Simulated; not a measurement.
## Rh (Fm-3m) under several functionals

**The experiment to reproduce.**

From “Strong-coupling superconductivity of SrIr2 and SrRh2: Phonon engineering of metallic Ir and Rh”, 2021, arxiv:2108.03692, for a bulk crystal of Rh: lattice constant a 3.803 Å.

Plane-wave DFT with scalar-relativistic PAW potentials. The same structure was relaxed (cell and atoms, symmetry kept) in separate runs at each level. No spin polarisation.

| level | cutoff (eV) | k mesh | V (Å³/atom) | a (Å) | B0 (GPa) |
| --- | --- | --- | --- | --- | --- |
| PBEsol | 420 | 18×18×18 | 13.502 | 3.780 | 296 |
| PBE+D3(BJ) | 420 | 18×18×18 | 13.647 | 3.793 | – |
| PBE | 420 | 18×18×18 | 14.045 | 3.830 | 257 |

Q: Where does r2SCAN (500 eV, k mesh 18×18×18) fall?

A: V (Å³/atom) 13.717, a (Å) 3.800, B0 (GPa) 283. Its volume is between those of PBE+D3(BJ) and PBE. The usual order of volumes, PBEsol < PBE, holds here (13.502, 14.045 Å³/atom). As a rule PBEsol, built on the gradient expansion of slowly varying densities, lies between LDA and PBE; PBE's stronger gradient term for exchange weakens bonds. Adding D3 to PBE changes the volume by -2.8 %; the term is attractive, so it pulls cells in. In metals the pairwise form ignores screening by the conduction electrons and often pulls in too far. r2SCAN lies 2.3 % under PBE in volume. B0 goes from 295.6 to 257.4 GPa as the volume grows by 4.0 %; on one curve with B' = 5.1 the volume alone, B ∝ V^(−B'), would give 241.5 GPa, and the rest of the difference is the functional's own stiffness.

For PBE: Measured lattice constant a of Rh: 3.803 Å (quoted in “Strong-coupling superconductivity of SrIr2 and SrRh2: Phonon engineering of metallic Ir and Rh”, 2021, arxiv:2108.03692). This calculation gives 3.830 Å (+0.7 %). The calculations are for 0 K without zero-point motion.

Wall time of the runs, where recorded: PBE cell relaxation, 2.2 s on 4 threads; PBE single point (4 runs), 2.4 to 4.2 s each on one thread; r2SCAN single point (7 runs), 3 to 11 s each on one thread; PBEsol single point (7 runs), 3.8 to 6.2 s each on one thread; PBEsol cell relaxation, 7.4 s on one thread; PBE+D3(BJ) cell relaxation, 13 s on one thread; r2SCAN cell relaxation, 13 s on one thread. They ran on various AMD EPYC, Arm Neoverse and Intel Xeon processors. This isn't a like-for-like benchmark. The hosts were shared with other jobs. The program was a development build.
